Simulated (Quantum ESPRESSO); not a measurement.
# MgO2 (Pa-3) in Quantum ESPRESSO: equation of state

Aim: energy against volume of MgO2 in PBE, for its equilibrium volume and stiffness.

Program: Quantum ESPRESSO 7.5. These are calculated values, not measurements. Logs are shortened: lines on timing, memory, paths and dates and some standing lists are left out, and cuts for length are marked.

### 1 The crystal as given

The structure is cubic, space group Pa-3 (No. 205). Conventional cell: a = 4.829 Å, b = 4.829 Å, c = 4.829 Å, α = 90.00°, β = 90.00°, γ = 90.00°. Mg (site symmetry -3) has 6 O at 2.07 Å as nearest neighbours. Around O (site symmetry 3) lie 1 O at 1.50 Å.

The cell is a database's computed one.

### 2 Single point, PBE, 8.82 Å³/atom

Contents of pw.in:

```
&CONTROL
  calculation = 'scf'
  prefix = 'pwscf'
  outdir = './tmp'
  pseudo_dir = './pseudo'
  tprnfor = .true.
  tstress = .true.
  disk_io = 'nowf'
/
&SYSTEM
  ibrav = 0
  nat = 12
  ntyp = 2
  ecutwfc = 55
  ecutrho = 440
  nbnd = 38
  occupations = 'smearing'
  smearing = 'fd'
  degauss = 0.00367493
/
&ELECTRONS
  conv_thr = 2.4d-09
  electron_maxstep = 120
  mixing_beta = 0.5
/
ATOMIC_SPECIES
Mg    24.3050 Mg.pbe-n-kjpaw_psl.0.3.0.UPF
O     15.9990 O.pbe-n-kjpaw_psl.0.1.UPF
CELL_PARAMETERS angstrom
   4.7300417000    0.0000000000    0.0000000000
   0.0000000000    4.7300417000    0.0000000000
   0.0000000000    0.0000000000    4.7300417000
ATOMIC_POSITIONS crystal
Mg     0.0000000000    0.0000000000    0.0000000000
Mg     0.5000000000    0.0000000000    0.5000000000
Mg     0.5000000000    0.5000000000    0.0000000000
Mg     0.0000000000    0.5000000000    0.5000000000
O      0.5894244400    0.9105755600    0.0894244400
O      0.9105755600    0.0894244400    0.5894244400
O      0.0894244400    0.5894244400    0.9105755600
O      0.4105755600    0.4105755600    0.4105755600
O      0.5894244400    0.5894244400    0.5894244400
O      0.9105755600    0.4105755600    0.0894244400
O      0.0894244400    0.9105755600    0.4105755600
O      0.4105755600    0.0894244400    0.9105755600
K_POINTS automatic
6 6 6 0 0 0
```

Potentials or basis: SSSP 1.3 efficiency PBE.

Started as:

```console
$ OMP_NUM_THREADS=1 mpirun -n 2 pw.x -nk 2 -in pw.in > pw.out
```

pw.out:

```text
This program is part of the open-source Quantum ESPRESSO suite
     for quantum simulation of materials; please cite
         "P. Giannozzi et al., J. Phys.:Condens. Matter 21 395502 (2009);
         "P. Giannozzi et al., J. Phys.:Condens. Matter 29 465901 (2017);
         "P. Giannozzi et al., J. Chem. Phys. 152 154105 (2020);
     in publications or presentations arising from this work. More details at

     file Mg.pbe-n-kjpaw_psl.0.3.0.UPF: wavefunction(s)  3S renormalized
     file O.pbe-n-kjpaw_psl.0.1.UPF: wavefunction(s)  2P renormalized
     Message from routine setup:
     using ibrav=0 with symmetry is DISCOURAGED, use correct ibrav instead

     K-points division:     npool     =       2
     Subspace diagonalization in iterative solution of the eigenvalue problem:
     a serial algorithm will be used

     G-vector sticks info
     --------------------
     sticks:   dense  smooth     PW     G-vecs:    dense   smooth      PW
     Sum        2801    1405    421               111323    39223    6235

     Using Slab Decomposition

     bravais-lattice index     =            0
     lattice parameter (alat)  =       8.9385  a.u.
     unit-cell volume          =     714.1534 (a.u.)^3
     number of atoms/cell      =           12
     number of atomic types    =            2
     number of electrons       =        56.00
     number of Kohn-Sham states=           38
     kinetic-energy cutoff     =      55.0000  Ry
     charge density cutoff     =     440.0000  Ry
     scf convergence threshold =      2.4E-09
     mixing beta               =       0.5000
     number of iterations used =            8  plain     mixing
     Exchange-correlation= SLA  PW   PBX  PBC
                           (   1   4   3   4   0   0   0)

     celldm(1)=   8.938483  celldm(2)=   0.000000  celldm(3)=   0.000000
     celldm(4)=   0.000000  celldm(5)=   0.000000  celldm(6)=   0.000000

     crystal axes: (cart. coord. in units of alat)
               a(1) = (   1.000000   0.000000   0.000000 )
               a(2) = (   0.000000   1.000000   0.000000 )
               a(3) = (   0.000000   0.000000   1.000000 )

     reciprocal axes: (cart. coord. in units 2 pi/alat)
               b(1) = (  1.000000  0.000000  0.000000 )
               b(2) = (  0.000000  1.000000  0.000000 )
               b(3) = (  0.000000  0.000000  1.000000 )

     PseudoPot. # 1 for Mg read from file:
     Mg.pbe-n-kjpaw_psl.0.3.0.UPF
     Pseudo is Projector augmented-wave + core cor, Zval =  2.0
     Generated using "atomic" code by A. Dal Corso  v.5.0.99 svn rev. 10869
     Shape of augmentation charge: PSQ
     Using radial grid of 1129 points,  4 beta functions with:
                l(1) =   0
                l(2) =   0
                l(3) =   1
                l(4) =   1
     Q(r) pseudized with 0 coefficients

     PseudoPot. # 2 for O  read from file:
     O.pbe-n-kjpaw_psl.0.1.UPF
     Pseudo is Projector augmented-wave + core cor, Zval =  6.0
     Generated using "atomic" code by A. Dal Corso  v.5.0.99 svn rev. 10869
     Shape of augmentation charge: BESSEL
     Using radial grid of 1095 points,  4 beta functions with:
                l(1) =   0
                l(2) =   0
                l(3) =   1
                l(4) =   1
     Q(r) pseudized with 0 coefficients

     atomic species   valence    mass     pseudopotential
     Mg                2.00    24.30500     Mg( 1.00)
     O                 6.00    15.99900     O ( 1.00)

     24 Sym. Ops., with inversion, found (18 have fractional translation)

   Cartesian axes

     site n.     atom                  positions (alat units)
         1        Mg     tau(   1) = (   0.0000000   0.0000000   0.0000000  )
         2        Mg     tau(   2) = (   0.5000000   0.0000000   0.5000000  )
         3        Mg     tau(   3) = (   0.5000000   0.5000000   0.0000000  )
         4        Mg     tau(   4) = (   0.0000000   0.5000000   0.5000000  )
         5        O      tau(   5) = (   0.5894244   0.9105756   0.0894244  )
         6        O      tau(   6) = (   0.9105756   0.0894244   0.5894244  )
         7        O      tau(   7) = (   0.0894244   0.5894244   0.9105756  )
         8        O      tau(   8) = (   0.4105756   0.4105756   0.4105756  )
         9        O      tau(   9) = (   0.5894244   0.5894244   0.5894244  )
        10        O      tau(  10) = (   0.9105756   0.4105756   0.0894244  )
        11        O      tau(  11) = (   0.0894244   0.9105756   0.4105756  )
        12        O      tau(  12) = (   0.4105756   0.0894244   0.9105756  )

     number of k points=    24  Fermi-Dirac smearing, width (Ry)=  0.0037
                       cart. coord. in units 2pi/alat
        k(    1) = (   0.0000000   0.0000000   0.0000000), wk =   0.0092593
        k(    2) = (   0.0000000   0.0000000   0.1666667), wk =   0.0555556
        k(    3) = (   0.0000000   0.0000000   0.3333333), wk =   0.0555556
        k(    4) = (   0.0000000   0.0000000  -0.5000000), wk =   0.0277778
        k(    5) = (   0.0000000   0.1666667   0.1666667), wk =   0.1111111
        k(    6) = (   0.0000000   0.1666667   0.3333333), wk =   0.1111111
[... 16 lines left out ...]
        k(   23) = (   0.0000000  -0.5000000   0.3333333), wk =   0.0555556
        k(   24) = (  -0.1666667  -0.5000000   0.3333333), wk =   0.1111111

     Dense  grid:   111323 G-vectors     FFT dimensions: (  60,  60,  60)

     Smooth grid:    39223 G-vectors     FFT dimensions: (  48,  48,  48)

     Initial potential from superposition of free atoms

     starting charge      55.9963, renormalised to      56.0000
     Starting wfcs are   48 randomized atomic wfcs
     Checking if some PAW data can be deallocated...

     Self-consistent Calculation

     iteration #  1     ecut=    55.00 Ry     beta= 0.50
     Davidson diagonalization with overlap
     ethr =  1.00E-02,  avg # of iterations =  3.1

     total energy              =    -467.86143125 Ry
     estimated scf accuracy    <       1.20228348 Ry
[... 19 lines left out ...]
     total energy              =    -468.10345620 Ry
     estimated scf accuracy    <       0.00080216 Ry

     iteration #  5     ecut=    55.00 Ry     beta= 0.50
     Davidson diagonalization with overlap
     c_bands:  1 eigenvalues not converged
     ethr =  1.43E-06,  avg # of iterations = 10.7

     total energy              =    -468.10521168 Ry
     estimated scf accuracy    <       0.00004090 Ry

     iteration #  6     ecut=    55.00 Ry     beta= 0.50
     Davidson diagonalization with overlap
     ethr =  7.30E-08,  avg # of iterations =  3.8
[... 25 lines left out ...]
     iteration # 10     ecut=    55.00 Ry     beta= 0.50
     Davidson diagonalization with overlap
     ethr =  1.21E-11,  avg # of iterations =  8.2

     End of self-consistent calculation

          k = 0.0000 0.0000 0.0000 (  4945 PWs)   bands (ev):

   -15.5960 -14.6935 -14.6935 -14.6935  -8.7056  -8.7056  -8.7056  -8.2036
    -0.0985   0.3314   0.3314   0.3314   0.6170   0.6170   0.6170   1.5773
     1.5773   2.6625   2.6625   2.6625   4.0681   4.0681   4.0681   5.5597
     5.5597   5.5597   6.1016   6.1016  11.0252  11.1133  11.1133  11.1133
    13.2616  17.3648  17.3648  17.3648  18.5046  18.5046
[... 59 lines left out ...]
   -15.0223 -15.0223 -14.7780 -14.7780  -8.6786  -8.6786  -8.5896  -8.5896
    -0.5807  -0.5807  -0.2023  -0.2023   1.1264   1.1264   1.7732   1.7732
     2.0070   2.0070   2.2082   2.2082   5.2404   5.2404   5.4348   5.4348
     5.4990   5.4990   5.7059   5.7059  10.6176  10.6176  10.7917  10.7917
    15.8860  15.8860  16.7468  16.7468  18.5406  18.5407

          k = 0.0000-0.5000-0.5000 (  4844 PWs)   bands (ev):

   -14.8959 -14.8959 -14.8959 -14.8959  -8.6473  -8.6473  -8.6473  -8.6473
    -0.4408  -0.4408  -0.4408  -0.4408   1.4963   1.4963   1.4963   1.4963
     2.0986   2.0986   2.0986   2.0986   5.3895   5.3895   5.3895   5.3895
     5.5986   5.5986   5.5986   5.5986  10.6999  10.6999  10.6999  10.6999
    16.2698  16.2698  16.2698  16.2698  18.6071  18.6071
[... 35 lines left out ...]
   -14.9993 -14.9993 -14.7870 -14.7870  -8.6974  -8.6974  -8.6161  -8.6161
    -0.5450  -0.5450  -0.0527  -0.0527   0.8841   0.8841   1.6624   1.6624
     2.0401   2.0401   2.3859   2.3859   5.2370   5.2370   5.4201   5.4201
     5.5187   5.5187   5.6751   5.6751  10.6559  10.6559  10.8717  10.8717
    15.8507  15.8507  16.6527  16.6527  18.3512  18.3512

          k = 0.1667-0.5000-0.5000 (  4948 PWs)   bands (ev):

   -14.8880 -14.8880 -14.8880 -14.8880  -8.6731  -8.6731  -8.6731  -8.6731
    -0.3389  -0.3389  -0.3389  -0.3389   1.2580   1.2580   1.2580   1.2580
     2.2656   2.2656   2.2656   2.2656   5.3876   5.3876   5.3876   5.3876
     5.5665   5.5665   5.5665   5.5665  10.7789  10.7789  10.7789  10.7789
    16.2010  16.2010  16.2010  16.2010  18.5098  18.5098
[... 11 lines left out ...]
   -14.9408 -14.9408 -14.8173 -14.8173  -8.7275  -8.7275  -8.6762  -8.6762
    -0.3756  -0.3756   0.2258   0.2258   0.5209   0.5209   1.2730   1.2730
     2.2861   2.2861   2.5259   2.5259   5.2598   5.2598   5.4387   5.4387
     5.5070   5.5070   5.5945   5.5945  10.7878  10.7878  10.9690  10.9690
    15.8764  15.8764  16.4052  16.4052  18.2155  18.2155

          k = 0.3333-0.5000-0.5000 (  4884 PWs)   bands (ev):

   -14.8719 -14.8719 -14.8719 -14.8719  -8.7243  -8.7243  -8.7243  -8.7243
    -0.0555  -0.0555  -0.0555  -0.0555   0.8207   0.8207   0.8207   0.8207
     2.4815   2.4815   2.4815   2.4815   5.3637   5.3637   5.3637   5.3637
     5.5260   5.5260   5.5260   5.5260  10.9334  10.9334  10.9334  10.9334
    16.0928  16.0928  16.0928  16.0928  18.3148  18.3148

          k =-0.5000-0.5000-0.5000 (  4896 PWs)   bands (ev):

   -14.8639 -14.8639 -14.8639 -14.8639  -8.7498  -8.7498  -8.7498  -8.7498
     0.3248   0.3248   0.3248   0.3248   0.3858   0.3858   0.3858   0.3858
     2.5674   2.5674   2.5674   2.5674   5.3374   5.3374   5.3374   5.3374
     5.5212   5.5212   5.5212   5.5212  11.0087  11.0087  11.0087  11.0087
    16.0534  16.0534  16.0534  16.0534  18.2097  18.2097

          k = 0.0000 0.3333 0.1667 (  4934 PWs)   bands (ev):

   -15.3306 -14.9048 -14.7215 -14.6869  -8.7003  -8.6883  -8.6175  -8.3999
    -0.6263  -0.4756  -0.0082   0.1018   1.0414   1.2181   1.2541   1.6081
     1.6990   2.2225   2.3453   2.5342   4.7078   4.9053   4.9258   5.4868
     5.4955   5.7355   5.7781   5.9786  10.4887  10.7065  10.9399  10.9645
    14.7141  16.5097  17.1841  17.3746  18.1568  18.3956

          k = 0.0000-0.5000 0.1667 (  4932 PWs)   bands (ev):

   -15.1193 -15.1193 -14.6981 -14.6981  -8.6927  -8.6927  -8.5219  -8.5219
    -0.6515  -0.6515   0.0070   0.0070   1.1950   1.1950   1.4116   1.4116
     1.9810   1.9810   2.4322   2.4322   5.0846   5.0846   5.3123   5.3123
     5.4014   5.4014   5.9040   5.9040  10.5145  10.5145  10.9147  10.9147
    15.6055  15.6055  17.1913  17.1913  18.3183  18.3183

          k = 0.0000-0.5000 0.3333 (  4898 PWs)   bands (ev):

   -15.0224 -15.0224 -14.7780 -14.7780  -8.6855  -8.6855  -8.5824  -8.5824
    -0.6325  -0.6325  -0.1472  -0.1472   1.2574   1.2574   1.6777   1.6777
     1.7916   1.7916   2.3906   2.3906   5.1647   5.1647   5.4727   5.4727
     5.5250   5.5250   5.7133   5.7133  10.5716  10.5716  10.8447  10.8447
    15.8015  15.8015  16.8635  16.8635  18.3027  18.3027

          k =-0.1667-0.5000 0.3333 (  4914 PWs)   bands (ev):

   -14.9993 -14.9993 -14.7870 -14.7870  -8.7012  -8.7012  -8.6121  -8.6121
    -0.5697  -0.5697  -0.0257  -0.0257   0.9196   0.9196   1.6352   1.6352
     1.9670   1.9670   2.4516   2.4516   5.1949   5.1949   5.4277   5.4277
     5.5591   5.5591   5.6669   5.6669  10.6331  10.6331  10.8983  10.8983
    15.8030  15.8030  16.7155  16.7155  18.2615  18.2615

     the Fermi energy is     8.1061 ev

!    total energy              =    -468.10523792 Ry
     total all-electron energy =     -2807.097212 Ry
     estimated scf accuracy    <          7.6E-11 Ry
     smearing contrib. (-TS)   =       0.00000000 Ry
     internal energy E=F+TS    =    -468.10523792 Ry

     The total energy is F=E-TS. E is the sum of the following terms:
     one-electron contribution =     -81.06999002 Ry
     hartree contribution      =      78.59502484 Ry
     xc contribution           =     -66.88853393 Ry
     ewald contribution        =    -197.37384533 Ry
     one-center paw contrib.   =    -201.36789348 Ry

     convergence has been achieved in  10 iterations

     Forces acting on atoms (cartesian axes, Ry/au):

     atom    1 type  1   force =    -0.00000000   -0.00000000    0.00000000
     atom    2 type  1   force =     0.00000000    0.00000000    0.00000000
     atom    3 type  1   force =    -0.00000000    0.00000000    0.00000000
     atom    4 type  1   force =     0.00000000   -0.00000000   -0.00000000
     atom    5 type  2   force =     0.00867537   -0.00867537    0.00867537
     atom    6 type  2   force =    -0.00867537    0.00867537    0.00867537
     atom    7 type  2   force =     0.00867537    0.00867537   -0.00867537
     atom    8 type  2   force =    -0.00867537   -0.00867537   -0.00867537
     atom    9 type  2   force =     0.00867537    0.00867537    0.00867537
     atom   10 type  2   force =    -0.00867537   -0.00867537    0.00867537
     atom   11 type  2   force =     0.00867537   -0.00867537   -0.00867537
     atom   12 type  2   force =    -0.00867537    0.00867537   -0.00867537

     Total force =     0.042500     Total SCF correction =     0.000016

     Computing stress (Cartesian axis) and pressure

          total   stress  (Ry/bohr**3)                   (kbar)     P=      165.45
   0.00112472   0.00000000   0.00000000          165.45        0.00        0.00
   0.00000000   0.00112472   0.00000000            0.00      165.45        0.00
   0.00000000   0.00000000   0.00112472            0.00        0.00      165.45

=------------------------------------------------------------------------------=
   JOB DONE.
=------------------------------------------------------------------------------=
```

It took 51 s on 2 MPI ranks of Arm Neoverse V2, shared host; peak memory 0.34 GiB.

Results:

* Free energy: -6368.8962 eV
* Pressure: 16.5 GPa
* Largest force: 0.386 eV/Å
* Band gap on the k mesh: 4.34 eV, indirect (least direct gap 4.48 eV)

### 3 Single point, PBE, 9.01 Å³/atom

Changes to pw.in since step 2:

```diff
@@ -29,5 +29,5 @@
 CELL_PARAMETERS angstrom
-   4.7300417000    0.0000000000    0.0000000000
-   0.0000000000    4.7300417000    0.0000000000
-   0.0000000000    0.0000000000    4.7300417000
+   4.7633529503    0.0000000000    0.0000000000
+   0.0000000000    4.7633529503    0.0000000000
+   0.0000000000    0.0000000000    4.7633529503
 ATOMIC_POSITIONS crystal
```

Potentials or basis: SSSP 1.3 efficiency PBE.

Started as:

```console
$ OMP_NUM_THREADS=1 mpirun -n 2 pw.x -nk 2 -in pw.in > pw.out
```

It took 52 s on 2 MPI ranks of Arm Neoverse V2, shared host; peak memory 0.36 GiB.

The run converged. Its results:

```yaml
Free_energy: -6369.1023 eV
Pressure: 12.4 GPa
Largest_force: 0.238 eV/Å
Band_gap_on_the_k_mesh: 4.21 eV, indirect (least direct gap 4.35 eV)
```

### 4 Single point, PBE, 9.19 Å³/atom

Changes to pw.in since step 3:

```diff
@@ -29,5 +29,5 @@
 CELL_PARAMETERS angstrom
-   4.7633529503    0.0000000000    0.0000000000
-   0.0000000000    4.7633529503    0.0000000000
-   0.0000000000    0.0000000000    4.7633529503
+   4.7962046984    0.0000000000    0.0000000000
+   0.0000000000    4.7962046984    0.0000000000
+   0.0000000000    0.0000000000    4.7962046984
 ATOMIC_POSITIONS crystal
```

Started as:

```console
$ OMP_NUM_THREADS=1 mpirun -n 2 pw.x -nk 2 -in pw.in > pw.out
```

It took 52 s on 2 MPI ranks of Arm Neoverse V2, shared host; peak memory 0.36 GiB.

It converged, with:

* Free energy: -6369.2522 eV
* Pressure: 8.6 GPa
* Largest force: 0.099 eV/Å
* Band gap on the k mesh: 4.08 eV, indirect (least direct gap 4.21 eV)

### 5 Single point, PBE, 9.38 Å³/atom

Changes to pw.in since step 4:

```diff
@@ -29,5 +29,5 @@
 CELL_PARAMETERS angstrom
-   4.7962046984    0.0000000000    0.0000000000
-   0.0000000000    4.7962046984    0.0000000000
-   0.0000000000    0.0000000000    4.7962046984
+   4.8286124700    0.0000000000    0.0000000000
+   0.0000000000    4.8286124700    0.0000000000
+   0.0000000000    0.0000000000    4.8286124700
 ATOMIC_POSITIONS crystal
```

Started as:

```console
$ OMP_NUM_THREADS=1 mpirun -n 2 pw.x -nk 2 -in pw.in > pw.out
```

Run time: 48 s. Hardware: 2 MPI ranks of Arm Neoverse V2, shared host; peak memory 0.38 GiB.

The run converged. Its results:

```yaml
Free_energy: -6369.3516 eV
Pressure: 5.1 GPa
Largest_force: 0.031 eV/Å
Band_gap_on_the_k_mesh: 3.97 eV, indirect (least direct gap 4.09 eV)
```

(Part 1 of 2 ends here.)
